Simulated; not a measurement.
CHF3 on the (110) surface of CdTe, space group F-43m (No. 216) (top face towards +c; held atoms: 1, 2, 3, 4), one molecule per 60.1 Å². Starting structure (flat, lowest atom F over a hollow Cd-Cd-Te site; the molecule's atoms stand last):

```xyz
17
Lattice="9.2159 0.0000 0.0000 0.0000 6.5166 0.0000 0.0000 0.0000 24.1778" Properties=species:S:1:pos:R:3 pbc="T T T"
Cd    2.3040    3.2583    8.0000
Cd    6.9119    3.2583    8.0000
Te    4.6079    1.6292    8.0000
Te    0.0000    1.6292    8.0000
Cd    4.6079    0.3641   10.5336
Cd    0.0000    0.3641   10.5336
Te    6.9119    5.2152   10.0928
Te    2.3040    5.2152   10.0928
Cd    6.9119    3.1115   11.9392
Cd    2.3040    3.1115   11.9392
Te    0.0000    1.8434   12.9046
Te    4.6079    1.8434   12.9046
F     0.7584    2.7363   15.4046
C     0.9926    4.0176   15.8651
F     0.0000    4.8610   15.4046
F     2.2193    4.4555   15.4046
H     0.9926    4.0176   16.9745
```

All numbers below come from an electronic-structure code, DFT PBE+D3(BJ), scalar-relativistic, plane waves, PAW. Settings: cutoff 420 eV, Γ-centred mesh 2×3×1 on the computed 17-atom cell, Gaussian smearing of 0.05 eV; no spin polarisation. A dipole correction removes the field between periodic images along c.

E_ads is per molecule, from the clean relaxed slab and the free relaxed molecule; negative means bound; no zero-point or thermal terms, forces under 0.04 eV/Å, and the free molecule is spin-polarised where open-shell. Heights count from the highest slab atom.

(1) How strongly does it adsorb?

(2) Does the molecule survive, and how close does it come to the surface?

(3) How does the dipole along +c change?

Each end is the local minimum that its start leads to.

## Answers

(1) -0.25 eV.

(2) It stays whole. Its lowest atom lies 1.25 Å over the highest slab atom; shortest contacts F–Cd 3.00 Å.

(3) The dipole changes by -0.043 e·Å a cell.

Wall times, where recorded: PBE+D3(BJ) cell relaxation (2 atoms), 6.5 s; PBE+D3(BJ) single point (3 runs, 5 to 17 atoms), 5.2 to 32 s each; PBE+D3(BJ) relaxation (5 runs, 5 to 17 atoms), 15 s to 21 min each. They ran on 4 threads of various Arm Neoverse and Intel Xeon processors. Launch command of the longest: `dft run input.yaml --threads 4 --pin off --max-ram 10240MiB --backend cpu --events-out ev --progress --plain --runs-dir out`. This isn't a like-for-like benchmark. The hosts were shared, so the times are rough. The program was a development build.
